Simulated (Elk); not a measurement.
A series in volume scale on ZnS

Results calculated with Elk 11.2.3 patched, not measured. All-electron APW+lo DFT of a crystal at fixed atoms, scaled to volume_scale times the given cell; pressure positive in compression, energy less spherical unpolarised free atoms, largest_vzz the field gradient of largest size among the nuclei.

The cell before it is scaled or strained (space group P6_3mc, No. 186):
```
ZnS
1.0
      3.8110     0.0000     0.0000
     -1.9055     3.3004     0.0000
      0.0000     0.0000     6.2340
Zn S
2 2
Direct
  0.33333 0.66667 0.00000
  0.66667 0.33333 0.50000
  0.33333 0.66667 0.38500
  0.66667 0.33333 0.88500
```

Settings of every row: method all-electron APW+lo; functional PBE; relativity scalar; k mesh 7x7x4; filling fermi-dirac; smearing width 0.0136 eV; radius times cutoff 8; density cutoff 16 1/bohr; wave l max 10; potential l max 7; inner l max 3; radial mesh scale 2; empty states per atom 8; radial step 4; loop limit 120; point nuclei yes; added local orbitals S d.

Atom:
```csv
element,start moment (sign of the seed field),sphere radius (Å)
Zn,0,1.106
Zn,0,1.106
S,0,1.016
S,0,1.016
```

```csv
row,volume scale,V (Å³/atom),largest V_zz (1e21 V/m^2)
1,0.94,18.426,1.92
2,0.96,18.818,1.885
3,0.98,19.21,1.851
4,0.99,19.407,1.835
5,1,19.603,1.818
6,1.01,19.799,1.802
7,1.02,19.995,1.786
8,1.04,20.387,?
9,1.06,20.779,1.726
```

Question: what largest V_zz should row 8 give?

Worked fit of largest V_zz. Take t = volume scale − 0.99. The shown rows have t = -0.05, -0.03, -0.01, 0, 0.01, 0.02, 0.03, 0.07. Least squares give largest V_zz = 1.8345 − 1.645 × t + 1.35 × t² 1e21 V/m^2; a straight line predicts inner rows, each left out in turn, worse (root mean square 0.0015 against 0.00034 1e21 V/m^2). All shown rows lie on it to the printed digit. The withheld row has t = 0.05, so the fit gives 1.8345 − 1.645 × (0.05) + 1.35 × (0.05)² = 1.756 1e21 V/m^2.

The calculation gave 1.756 1e21 V/m^2. The fit meets it to the printed digit.

Run times: 9 timed runs behind this (inputs of 4 atoms) took 2.8 to 5.8 min of wall time each (median 3.7 min), on one thread of Arm Neoverse V2 or Intel Xeon Platinum 8488C (Sapphire Rapids). Launch command: `OMP_NUM_THREADS=1 elk`. The hosts were shared with other jobs, which can slow a run.
